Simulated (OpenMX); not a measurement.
# Fe in OpenMX: convergence with ElectronicTemperature

Crystal: Fe.

```xyz
2
Lattice="2.4342 0.0000 0.0000 -1.2171 2.1080 0.0000 0.0000 0.0000 3.8419" Properties=species:S:1:pos:R:3 pbc="T T T"
Fe    1.2169    0.6852    2.8436
Fe    0.0227    1.4177    0.9871
```

This isn't the form of Fe at room conditions, which is bcc.

The cell isn't the ideal one: atoms moved at random, drawn with an rms of 0.05 Å.

```yaml
Program: OpenMX 3.8.5
Task: convergence study
Functional: PBE
Potentials_or_basis: OpenMX 2013 PBE set, Fe6.0H-s2p2d1, grid cutoff 500 Ry
k_mesh: 9 × 9 × 5
Occupations: fermi-dirac, width 0.25852 eV
Spin: collinear spin, ferromagnetic start
Starting_moments: "[3.0, 3.0] μB"
```

These are the settings of the first run; the series varies ElectronicTemperature, with any setting tied to it.

Hardware: 1 thread of Arm Neoverse V2, on a shared host.

Problem. The values tried are 3000 K, 2000 K, 1200 K, 800 K, 500 K, 300 K, 150 K, 75 K, loosest first. From which on does the energy stay within 1 meV/atom of the tightest run that finished?

Solution. From 1200 K on.

```
ElectronicTemperature  energy less the tightest run, at zero smearing (meV/atom)  pressure (GPa)  largest force (eV/Å)  SCF cycles  CPU time (s)  peak memory (GiB)
               3000 K                                                      17.53           28.70                 1.154          40           120               0.54
               2000 K                                                       6.64           26.20                 1.182          38           110               0.54
               1200 K                                                       0.89           25.03                 1.227          76           190               0.54
                800 K                                                       0.00           24.74                 1.246         126           320               0.54
                500 K                                                       0.01           24.62                 1.258         144           370               0.54
                300 K                                                       0.00           24.57                 1.268         147           370               0.54
                150 K                                              not converged               -                     -           -             -                  -
                 75 K                                              not converged               -                     -           -             -                  -
```

Against the tightest run, the pressure stays within 0.1 GPa from 500 K on. Not settled before the last step: the largest force (to 0.005 eV/Å). The tightest run that finished is the yardstick and may itself not be fully converged.

Caveat, for the tightest run too: the transition metal has a single d function, too few for pressures, volumes and moments; the starting moments collapsed, and a magnetic state may lie lower; the basis of atomic orbitals isn't converged, which shifts pressures, moduli and gaps.
